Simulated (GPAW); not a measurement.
B2W:

```
W B
1.0
     3.02000    0.00000    0.00000
    -1.51000    2.61540    0.00000
     0.00000    0.00000    3.05000
W B
1 2
Direct
  0.00000 0.00000 0.00000
  0.66667 0.33333 0.50000
  0.33333 0.66667 0.50000
```

- Program: GPAW 26.7.0
- Task: relaxation of cell and atoms
- Functional: PBEsol
- Potentials or basis: PAW data sets generated in the run's folder for this functional
- Cutoff: 800 eV
- Basis: pw
- k mesh: 7 × 7 × 6
- Occupations: fermi-dirac, width 0.05 eV
- Spin: no spin polarisation

At the start: pressure 28.7 GPa; volume 8.03 Å³/atom.

Where does the relaxation end?

Over 8 steps the energy falls by 64.3 meV/atom and the volume is 8.65 Å³/atom (+7.7 %); space group P6/mmm (No. 191, to 0.05 Å).

Step by step:
```tsv
step	energy change (eV)	largest force (eV/Å)	pressure (GPa)	volume (Å³)
1	0.0000	0.0000	28.69	24.09
2	-0.0822	0.0000	19.57	24.59
3	-0.1742	0.0000	0.28	25.85
4	-0.1776	0.0000	-1.28	25.97
5	-0.1838	0.0000	-2.87	26.11
6	-0.1897	0.0000	-2.75	26.12
7	-0.1927	0.0000	-1.21	26.01
8	-0.1930	0.0000	-0.23	25.94
```

Final structure:
```xyz
3
Lattice="3.0362 0.0000 0.0000 -1.5181 2.6294 0.0000 0.0000 0.0000 3.2499" Properties=species:S:1:pos:R:3 pbc="T T T"
W     0.0000    0.0000    0.0000
B     1.5181    0.8765    1.6249
B     0.0000    1.7529    1.6249
```

Caveat: the real-space grid changes only in steps as the cell moves.

The PBEsol cell relaxation behind this (3 atoms in its input) needed 65 s of wall time on one thread of Intel Xeon 6975P-C (Granite Rapids). The host was shared with other jobs.
